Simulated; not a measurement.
Crystal: RbBr.

```
CELL_PARAMETERS angstrom
4.12608 0.00000 0.00000
0.00000 4.12608 0.00000
0.00000 0.00000 4.12608
ATOMIC_POSITIONS crystal
Rb 0.00000 0.00000 0.00000
Br 0.50000 0.50000 0.50000
```

The cell comes from a database or a generator and needn't be the stable form of this composition.

```yaml
Program: an electronic-structure code
Task: relaxation of cell and atoms
Functional: revPBE
Potentials_or_basis: all-electron LAPW, scalar-relativistic
Basis_error_allowed: 0.001 eV/atom
k_mesh: 7 × 7 × 7
Occupations: fermi-dirac, width 0.05 eV
Spin: no spin polarisation
```

At the start: volume 35.12 Å³/atom.

Problem. How do energy, volume and symmetry change on relaxing?

Solution. Over 5 steps the energy falls by 30.4 meV/atom and the volume is 40.50 Å³/atom (+15.3 %); space group Pm-3m (No. 221, to 0.05 Å).

The path:
| step | energy change (eV) | largest force (eV/Å) | volume (Å³) |
| --- | --- | --- | --- |
| 1 | 0.0000 | 0.0000 | 70.24 |
| 2 | -0.0378 | 0.0000 | 74.04 |
| 3 | -0.0598 | 0.0000 | 79.40 |
| 4 | -0.0609 | 0.0000 | 80.99 |
| 5 | -0.0609 | 0.0000 | 80.99 |

Final structure:
```xyz
2
Lattice="4.3266 0.0000 0.0000 0.0000 4.3266 0.0000 0.0000 0.0000 4.3266" Properties=species:S:1:pos:R:3 pbc="T T T"
Rb    0.0000    0.0000    0.0000
Br    2.1633    2.1633    2.1633
```

Caveat: the volume moved by over 15 %.

Time and hardware: the revPBE cell relaxation behind this (2 atoms in its input) took 13 s of wall time on one thread of Arm Neoverse V2, with a peak memory of 0.25 GiB. The command was `dft run input.yaml --threads 1 --pin off --max-ram 3072MiB --backend cpu --events-out ev --progress --plain --runs-dir out`. The host was shared, so the time is rough. The program was a development build.
